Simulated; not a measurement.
# SnH8N2Cl6: Cl-37 nuclear quadrupole resonance

Cell: a computed structure from the Materials Project (it need not be an observed phase), taken as it stands.

```cif
data_SnH8N2Cl6
_symmetry_space_group_name_H-M 'Fm-3m'
_symmetry_Int_Tables_number 225
_cell_length_a 10.1368
_cell_length_b 10.1368
_cell_length_c 10.1368
_cell_angle_alpha 90.000
_cell_angle_beta 90.000
_cell_angle_gamma 90.000
loop_
_atom_site_label
_atom_site_type_symbol
_atom_site_symmetry_multiplicity
_atom_site_Wyckoff_symbol
_atom_site_fract_x
_atom_site_fract_y
_atom_site_fract_z
Sn Sn 4 a 0.0000 0.0000 0.0000
H H 32 f 0.6917 0.6917 0.8083
N N 8 c 0.7500 0.7500 0.7500
Cl Cl 24 e 0.5000 0.5000 0.7593
```

One atom of each set is listed; the run and its k-mesh use a cell of 17 atoms with edges of 7.17, 7.17, 7.17 Å.

Method: Kohn–Sham DFT, PBE, plane waves and PAW, scalar-relativistic, 420 eV cutoff, Γ-centred 5×5×5 k-points, Fermi–Dirac smearing 0.02 eV.

Cl-37: I = 3/2, Q = -63.93 mb (year-2017 value). Static lattice, zero field.

Q: Predict the zero-field Cl-37 lines of each site.

A: For I = 3/2 there is one line, ν = (|C_Q|/2)(1 + η²/3)^½.

```
site  atoms  V_zz (10²¹ V/m²)  C_Q (MHz)     η  line frequencies (MHz)
  Cl      6             16.12      -24.9  0.00                    12.5
```

Q: And for ³⁵Cl (I = 3/2, Q = -81.12 mb) on Cl?

A: C_Q scales with Q to -31.6 MHz, with lines at 15.8 MHz.

An axis of threefold or higher order runs through Cl, so V_zz lies along it and η is zero.

The largest force is 0.3 eV/Å, so the atoms aren't at the calculated equilibrium and relaxing them would move these values. Without spin–orbit coupling (the program notes it for Sn) the gradients can shift by some per cent, and by up to a factor of two, as the program warns.

Time and hardware: the run behind this (17 atoms in its input) took 16 s on one thread of Arm Neoverse V1. Launch command: `dft run input.yaml --threads 1 --pin off --max-ram 2560MiB --backend cpu --events-out ev --progress --plain --runs-dir out`. The host was shared, so the time is rough. The program was a development build.
